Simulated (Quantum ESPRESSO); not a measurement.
# SrFeO3 (Pm-3m) in Quantum ESPRESSO: further runs, part 2 of 2

Quantum ESPRESSO 7.5. The steps go on from the part before.

### 3 Phonons, PBEsol, collinear spin, ferromagnetic start

Contents of pw.in:

```
&CONTROL
  calculation = 'scf'
  prefix = 'pwscf'
  outdir = './tmp'
  pseudo_dir = './pseudo'
  tprnfor = .true.
  tstress = .true.
  disk_io = 'low'
/
&SYSTEM
  ibrav = 0
  nat = 5
  ntyp = 3
  ecutwfc = 56
  ecutrho = 448
  nbnd = 34
  occupations = 'smearing'
  smearing = 'mv'
  degauss = 0.01469973
  nspin = 2
  starting_magnetization(1) = 0
  starting_magnetization(2) = 0.1875
  starting_magnetization(3) = 0
/
&ELECTRONS
  conv_thr = 1d-09
  electron_maxstep = 120
  mixing_beta = 0.3
/
ATOMIC_SPECIES
Sr    87.6200 sr_pbesol_v1.uspp.F.UPF
Fe    55.8450 fe_pbesol_v1.5.uspp.F.UPF
O     15.9990 o_pbesol_v1.2.uspp.F.UPF
CELL_PARAMETERS angstrom
   3.8288137933    0.0000000000    0.0000000000
   0.0000000000    3.8288137933    0.0000000000
   0.0000000000    0.0000000000    3.8288137933
ATOMIC_POSITIONS crystal
Sr     0.0000000000    0.0000000000    0.0000000000
Fe     0.5000000000    0.5000000000    0.5000000000
O      0.5000000000    0.5000000000    0.0000000000
O      0.5000000000    0.0000000000    0.5000000000
O      0.0000000000    0.5000000000    0.5000000000
K_POINTS automatic
5 5 5 0 0 0
```

Contents of relax.in:

```
&CONTROL
  calculation = 'vc-relax'
  prefix = 'pwscf'
  outdir = './tmp'
  pseudo_dir = './pseudo'
  tprnfor = .true.
  tstress = .true.
  disk_io = 'low'
  nstep = 40
  forc_conv_thr = 0.0001
  etot_conv_thr = 1d-06
/
&SYSTEM
  ibrav = 0
  nat = 5
  ntyp = 3
  ecutwfc = 56
  ecutrho = 448
  nbnd = 34
  occupations = 'smearing'
  smearing = 'mv'
  degauss = 0.01469973
  nspin = 2
  starting_magnetization(1) = 0
  starting_magnetization(2) = 0.1875
  starting_magnetization(3) = 0
/
&ELECTRONS
  conv_thr = 1d-09
  electron_maxstep = 120
  mixing_beta = 0.3
/
&IONS
  ion_dynamics = 'bfgs'
/
&CELL
  cell_dynamics = 'bfgs'
  press = 0
  press_conv_thr = 0.2
/
ATOMIC_SPECIES
Sr    87.6200 sr_pbesol_v1.uspp.F.UPF
Fe    55.8450 fe_pbesol_v1.5.uspp.F.UPF
O     15.9990 o_pbesol_v1.2.uspp.F.UPF
CELL_PARAMETERS angstrom
   3.8288137933    0.0000000000    0.0000000000
   0.0000000000    3.8288137933    0.0000000000
   0.0000000000    0.0000000000    3.8288137933
ATOMIC_POSITIONS crystal
Sr     0.0000000000    0.0000000000    0.0000000000
Fe     0.5000000000    0.5000000000    0.5000000000
O      0.5000000000    0.5000000000    0.0000000000
O      0.5000000000    0.0000000000    0.5000000000
O      0.0000000000    0.5000000000    0.5000000000
K_POINTS automatic
5 5 5 0 0 0
```

Contents of scf2.in:

```
&CONTROL
  calculation = 'scf'
  prefix = 'pwscf'
  outdir = './tmp'
  pseudo_dir = './pseudo'
  tprnfor = .true.
  tstress = .true.
  disk_io = 'low'
/
&SYSTEM
  ibrav = 0
  nat = 5
  ntyp = 3
  ecutwfc = 56
  ecutrho = 448
  nbnd = 34
  occupations = 'smearing'
  smearing = 'mv'
  degauss = 0.01469973
  nspin = 2
  starting_magnetization(1) = 0
  starting_magnetization(2) = 0.1875
  starting_magnetization(3) = 0
/
&ELECTRONS
  conv_thr = 1d-13
  electron_maxstep = 120
  mixing_beta = 0.3
  startingpot = 'file'
  startingwfc = 'file'
/
ATOMIC_SPECIES
Sr    87.6200 sr_pbesol_v1.uspp.F.UPF
Fe    55.8450 fe_pbesol_v1.5.uspp.F.UPF
O     15.9990 o_pbesol_v1.2.uspp.F.UPF
CELL_PARAMETERS angstrom
   3.7775547070    0.0000000000    0.0000000000
   0.0000000000    3.7775547070    0.0000000000
   0.0000000000    0.0000000000    3.7775547070
ATOMIC_POSITIONS crystal
Sr     0.0000000000    0.0000000000    0.0000000000
Fe     0.5000000000    0.5000000000    0.5000000000
O      0.5000000000    0.5000000000    0.0000000000
O      0.5000000000    0.0000000000    0.5000000000
O      0.0000000000    0.5000000000    0.5000000000
K_POINTS automatic
5 5 5 0 0 0
```

Contents of ph.in:

```
phonons of SrFeO3
&INPUTPH
  prefix = 'pwscf'
  outdir = './tmp'
  tr2_ph = 1d-18
  fildyn = 'dyn'
  niter_ph = 90
  alpha_mix(1) = 0.4
/
0.0000000000 0.0000000000 0.0000000000
```

Contents of dynmat.in:

```
&INPUT
  fildyn = 'dyn'
  asr = 'crystal'
  filout = 'dynmat.disp'
  fileig = 'dynmat.eig'
/
```

Potentials or basis: GBRV 1.5 PBEsol.

Run with:

```sh
$ OMP_NUM_THREADS=1 mpirun -n 4 pw.x -nk 2 -in pw.in > pw.out
$ OMP_NUM_THREADS=1 mpirun -n 4 pw.x -nk 2 -in relax.in > relax.out
$ OMP_NUM_THREADS=1 mpirun -n 4 pw.x -nk 2 -in scf2.in > scf2.out
$ OMP_NUM_THREADS=1 mpirun -n 4 ph.x -nk 2 -in ph.in > ph.out
$ OMP_NUM_THREADS=1 mpirun -n 1 dynmat.x -in dynmat.in > dynmat.out
```

pw.out:

```text
This program is part of the open-source Quantum ESPRESSO suite
     for quantum simulation of materials; please cite
[... 6 lines left out ...]
     using ibrav=0 with symmetry is DISCOURAGED, use correct ibrav instead

     K-points division:     npool     =       2
     Subspace diagonalization in iterative solution of the eigenvalue problem:
     a serial algorithm will be used

     --------------------
     sticks:   dense  smooth     PW     G-vecs:    dense   smooth      PW
     Min         938     470    138                30470    10778    1702
     Max         939     471    139                30471    10781    1705
     Sum        1877     941    277                60941    21559    3407

     Using Slab Decomposition

     bravais-lattice index     =            0
     lattice parameter (alat)  =       7.2354  a.u.
     unit-cell volume          =     378.7820 (a.u.)^3
     number of atoms/cell      =            5
     number of atomic types    =            3
     number of electrons       =        44.00
     number of Kohn-Sham states=           34
     kinetic-energy cutoff     =      56.0000  Ry
     charge density cutoff     =     448.0000  Ry
     scf convergence threshold =      1.0E-09
     mixing beta               =       0.3000
     number of iterations used =            8  plain     mixing
     Exchange-correlation= SLA  PW   PSX  PSC
                           (   1   4  10   8   0   0   0)

     celldm(1)=   7.235409  celldm(2)=   0.000000  celldm(3)=   0.000000
     celldm(4)=   0.000000  celldm(5)=   0.000000  celldm(6)=   0.000000

     crystal axes: (cart. coord. in units of alat)
               a(1) = (   1.000000   0.000000   0.000000 )
               a(2) = (   0.000000   1.000000   0.000000 )
               a(3) = (   0.000000   0.000000   1.000000 )

     reciprocal axes: (cart. coord. in units 2 pi/alat)
               b(1) = (  1.000000  0.000000  0.000000 )
               b(2) = (  0.000000  1.000000  0.000000 )
               b(3) = (  0.000000  0.000000  1.000000 )

     PseudoPot. # 1 for Sr read from file:
     sr_pbesol_v1.uspp.F.UPF
     Pseudo is Ultrasoft + core correction, Zval = 10.0
     Generated by new atomic code, or converted to UPF format
     Using radial grid of  883 points,  6 beta functions with:
                l(1) =   0
                l(2) =   0
                l(3) =   1
                l(4) =   1
                l(5) =   2
                l(6) =   2
     Q(r) pseudized with  6 coefficients,  rinner =    1.400   1.400   1.400
                                                       1.400   1.400

     PseudoPot. # 2 for Fe read from file:
     fe_pbesol_v1.5.uspp.F.UPF
     Pseudo is Ultrasoft + core correction, Zval = 16.0
     Generated by new atomic code, or converted to UPF format
     Using radial grid of  861 points,  6 beta functions with:
                l(1) =   0
                l(2) =   0
                l(3) =   1
                l(4) =   1
                l(5) =   2
                l(6) =   2
     Q(r) pseudized with  8 coefficients,  rinner =    1.000   1.000   1.000
                                                       1.000   1.000

     PseudoPot. # 3 for O  read from file:
     o_pbesol_v1.2.uspp.F.UPF
     Pseudo is Ultrasoft + core correction, Zval =  6.0
     Generated by new atomic code, or converted to UPF format
     Using radial grid of  737 points,  5 beta functions with:
                l(1) =   0
                l(2) =   0
                l(3) =   1
                l(4) =   1
                l(5) =   2
     Q(r) pseudized with  8 coefficients,  rinner =    0.900   0.900   0.900
                                                       0.900   0.900

     atomic species   valence    mass     pseudopotential
     Sr               10.00    87.62000     Sr( 1.00)
     Fe               16.00    55.84500     Fe( 1.00)
     O                 6.00    15.99900     O ( 1.00)

     Starting magnetic structure
     atomic species   magnetization
     Sr              0.000
     Fe              0.188
     O               0.000

     48 Sym. Ops., with inversion, found

   Cartesian axes

     site n.     atom                  positions (alat units)
         1        Sr     tau(   1) = (   0.0000000   0.0000000   0.0000000  )
         2        Fe     tau(   2) = (   0.5000000   0.5000000   0.5000000  )
         3        O      tau(   3) = (   0.5000000   0.5000000   0.0000000  )
         4        O      tau(   4) = (   0.5000000   0.0000000   0.5000000  )
         5        O      tau(   5) = (   0.0000000   0.5000000   0.5000000  )

     number of k points=    10  Marzari-Vanderbilt smearing, width (Ry)=  0.0147
                       cart. coord. in units 2pi/alat
        k(    1) = (   0.0000000   0.0000000   0.0000000), wk =   0.0080000
        k(    2) = (   0.0000000   0.0000000   0.2000000), wk =   0.0480000
        k(    3) = (   0.0000000   0.0000000   0.4000000), wk =   0.0480000
        k(    4) = (   0.0000000   0.2000000   0.2000000), wk =   0.0960000
        k(    5) = (   0.0000000   0.2000000   0.4000000), wk =   0.1920000
        k(    6) = (   0.0000000   0.4000000   0.4000000), wk =   0.0960000
        k(    7) = (   0.2000000   0.2000000   0.2000000), wk =   0.0640000
        k(    8) = (   0.2000000   0.2000000   0.4000000), wk =   0.1920000
        k(    9) = (   0.2000000   0.4000000   0.4000000), wk =   0.1920000
        k(   10) = (   0.4000000   0.4000000   0.4000000), wk =   0.0640000

     Dense  grid:    60941 G-vectors     FFT dimensions: (  50,  50,  50)

     Smooth grid:    21559 G-vectors     FFT dimensions: (  36,  36,  36)

     Check: negative core charge=   -0.000014
     Generating pointlists ...
     new r_m :   0.2917 (alat units)  2.1104 (a.u.) for type    1
     new r_m :   0.2063 (alat units)  1.4923 (a.u.) for type    2
     new r_m :   0.2063 (alat units)  1.4923 (a.u.) for type    3

     Initial potential from superposition of free atoms

     starting charge      42.9692, renormalised to      44.0000

     negative rho (up, down):  3.227E-02 3.228E-02
     Starting wfcs are   38 randomized atomic wfcs

     Self-consistent Calculation

     iteration #  1     ecut=    56.00 Ry     beta= 0.30
     Davidson diagonalization with overlap
     ethr =  1.00E-02,  avg # of iterations =  3.8

     negative rho (up, down):  3.200E-02 3.199E-02

     total energy              =    -416.98892136 Ry
     estimated scf accuracy    <       1.10724030 Ry

     total magnetization       =     3.48 Bohr mag/cell
     absolute magnetization    =     3.54 Bohr mag/cell
[... 145 lines left out ...]
     iteration # 14     ecut=    56.00 Ry     beta= 0.30
     Davidson diagonalization with overlap
     ethr =  2.33E-11,  avg # of iterations =  1.9

     negative rho (up, down):  3.279E-02 3.273E-02

     Magnetic moment per site  (integrated on atomic sphere of radius R)
     atom   1 (R=0.292)  charge=  7.5297  magn=  0.0101
     atom   2 (R=0.206)  charge= 12.8592  magn=  2.5351
     atom   3 (R=0.206)  charge=  5.2378  magn=  0.1215
     atom   4 (R=0.206)  charge=  5.2378  magn=  0.1215
     atom   5 (R=0.206)  charge=  5.2378  magn=  0.1215

     End of self-consistent calculation

 ------ SPIN UP ------------

          k = 0.0000 0.0000 0.0000 (  2721 PWs)   bands (ev):

   -78.9427 -45.0602 -45.0602 -45.0602 -21.9400  -7.8516  -6.3166  -6.3166
    -3.9884  -3.9884  -3.9884   6.2209   6.2209   6.2209   7.3531   7.3531
     7.3531   8.7671   8.7671   8.8629   8.8629   8.8629   9.6327   9.6327
     9.6327  15.8539  15.8539  16.8760  18.6189  18.6189  18.6189  21.5760
    27.3415  27.3415

          k = 0.0000 0.0000 0.2000 (  2681 PWs)   bands (ev):
[... 65 lines left out ...]
   -78.9429 -45.0612 -45.0612 -45.0612 -21.8603  -6.7745  -6.4913  -6.4913
    -4.2201  -4.2201  -4.0391   4.0010   4.5473   4.5473   5.3726   5.5307
     5.5307   9.7151   9.7567   9.7567   9.8129   9.8129   9.9448  13.2756
    13.2756  17.8963  18.0008  18.0008  20.2262  20.2262  21.5478  24.4405
    25.2108  25.2109

 ------ SPIN DOWN ----------

          k = 0.0000 0.0000 0.0000 (  2721 PWs)   bands (ev):

   -75.5161 -41.7405 -41.7405 -41.7405 -21.9292  -7.6211  -6.0444  -6.0444
    -3.9732  -3.9732  -3.9732   6.3910   6.3910   6.3910   9.1972   9.1972
     9.1972   9.8507   9.8507   9.8507  10.2170  10.2170  10.2170  11.4837
    11.4837  15.9428  15.9428  17.0396  18.7733  18.7733  18.7733  22.4436
    27.5921  27.5921

          k = 0.0000 0.0000 0.2000 (  2681 PWs)   bands (ev):
[... 65 lines left out ...]
   -75.5163 -41.7422 -41.7422 -41.7422 -21.8507  -6.5527  -6.2567  -6.2567
    -4.1922  -4.1922  -4.0043   4.1974   5.6507   5.6507   6.3527   6.5671
     6.5671  10.1289  10.1289  10.3066  12.1092  12.1420  12.1420  15.0082
    15.0082  17.9788  18.0851  18.0851  20.2859  20.2859  21.6346  24.7015
    25.4227  25.4227

     the Fermi energy is    11.1092 ev

!    total energy              =    -417.27130648 Ry
     estimated scf accuracy    <          8.7E-10 Ry
     smearing contrib. (-TS)   =      -0.00210411 Ry
     internal energy E=F+TS    =    -417.26920237 Ry

     The total energy is F=E-TS. E is the sum of the following terms:
     one-electron contribution =    -202.74494665 Ry
     hartree contribution      =     125.57972254 Ry
     xc contribution           =     -68.67290531 Ry
     ewald contribution        =    -271.43107296 Ry

     total magnetization       =     3.21 Bohr mag/cell
     absolute magnetization    =     3.34 Bohr mag/cell

     convergence has been achieved in  14 iterations

     negative rho (up, down):  3.279E-02 3.273E-02

     Forces acting on atoms (cartesian axes, Ry/au):

     atom    1 type  1   force =     0.00000000    0.00000000    0.00000000
     atom    2 type  2   force =     0.00000000    0.00000000    0.00000000
     atom    3 type  3   force =     0.00000000    0.00000000    0.00000000
     atom    4 type  3   force =     0.00000000    0.00000000    0.00000000
     atom    5 type  3   force =     0.00000000    0.00000000    0.00000000

     Total force =     0.000000     Total SCF correction =     0.000000

     Computing stress (Cartesian axis) and pressure

     negative rho (up, down):  3.279E-02 3.273E-02
          total   stress  (Ry/bohr**3)                   (kbar)     P=      -62.58
  -0.00042539   0.00000000   0.00000000          -62.58        0.00        0.00
   0.00000000  -0.00042539   0.00000000            0.00      -62.58        0.00
   0.00000000   0.00000000  -0.00042539            0.00        0.00      -62.58

=------------------------------------------------------------------------------=
   JOB DONE.
=------------------------------------------------------------------------------=
```

What came out:

| Item | Value |
| --- | --- |
| Free energy | -5677.3102 eV |
| Relaxed volume | 10.78 Å³/atom |
| Relaxed cell | a = 3.778 Å, b = 3.778 Å, c = 3.778 Å, α = 90.00°, β = 90.00°, γ = 90.00° |
| Space group after relaxing (to 0.05 Å) | Pm-3m (No. 221) |
| Pressure after relaxing | 0.0 GPa |
| Band gap on the k mesh | none (metal or under the smearing width) |
| Net moment | 3.10 μB per cell |
| Absolute moment | 3.23 μB per cell |
| Site moments | Sr +0.01; Fe +2.43; O +0.12 μB |
| Valence electrons inside the program's atomic spheres | Sr 7.53; Fe 12.86; O 5.24 |
| Highest phonon frequency at Γ | 539 cm⁻¹ |

Step by step:
| step | energy change (eV) | largest force (eV/Å) | pressure (GPa) | volume (Å³) |
| --- | --- | --- | --- | --- |
| 1 | 0.0000 | 0.0000 | -6.26 | 56.13 |
| 2 | -0.0446 | 0.0000 | -1.47 | 54.36 |
| 3 | -0.0466 | 0.0000 | 0.24 | 53.83 |
| 4 | -0.0467 | 0.0000 | -0.01 | 53.91 |
| 5 | -0.0467 | 0.0000 | 0.00 | 53.91 |

Final structure:
```cif
data_structure
_symmetry_space_group_name_H-M 'P 1'
_symmetry_Int_Tables_number 1
_cell_length_a 3.7776
_cell_length_b 3.7776
_cell_length_c 3.7776
_cell_angle_alpha 90.000
_cell_angle_beta 90.000
_cell_angle_gamma 90.000
_cell_volume 53.91
loop_
_atom_site_label
_atom_site_type_symbol
_atom_site_fract_x
_atom_site_fract_y
_atom_site_fract_z
_atom_site_occupancy
Sr1 Sr 0.00000 0.00000 0.00000 1
Fe1 Fe 0.50000 0.50000 0.50000 1
O1 O 0.50000 0.50000 0.00000 1
O2 O 0.50000 0.00000 0.50000 1
O3 O 0.00000 0.50000 0.50000 1
```

Levels at points of the mesh, in eV from the Fermi level:
Spin up:
```csv
k point,band 20,band 21,band 22,band 23,band 24,band 25,band 26,band 27,band 28,band 29
"(0.00, 0.00, 0.00)",-2.36,-2.19,-2.19,-1.51,-1.51,-1.51,4.74,4.74,6.16,7.61
```
Spin down:
| k point | band 16 | band 17 | band 18 | band 19 | band 20 | band 21 | band 22 | band 23 | band 24 | band 25 |
| --- | --- | --- | --- | --- | --- | --- | --- | --- | --- | --- |
| (0.00, 0.00, 0.00) | -2.03 | -2.03 | -1.30 | -1.30 | -1.30 | -0.98 | -0.98 | -0.98 | 0.41 | 0.41 |

Phonon frequencies in cm⁻¹ (negative: imaginary):
```tsv
q point	frequencies
(0.000, 0.000, 0.000)	1 1 1 168 168 168 261 261 261 268 268 268 539 539 539
```

Optical modes at Γ, degenerate ones joined:
```csv
cm⁻¹,components,symmetry,active in
168,3,T1u,IR
261,3,T1u,IR
268,3,T2u,silent
539,3,T1u,IR
```

Caveat: the k mesh is coarse; the mesh is thin for the phonons of a metal; a cell with one magnetic atom can't hold antiferromagnetic order, which such compounds often take; semilocal functionals often make such compounds metallic where correlation or magnetic order opens a gap, which also shifts bond lengths.
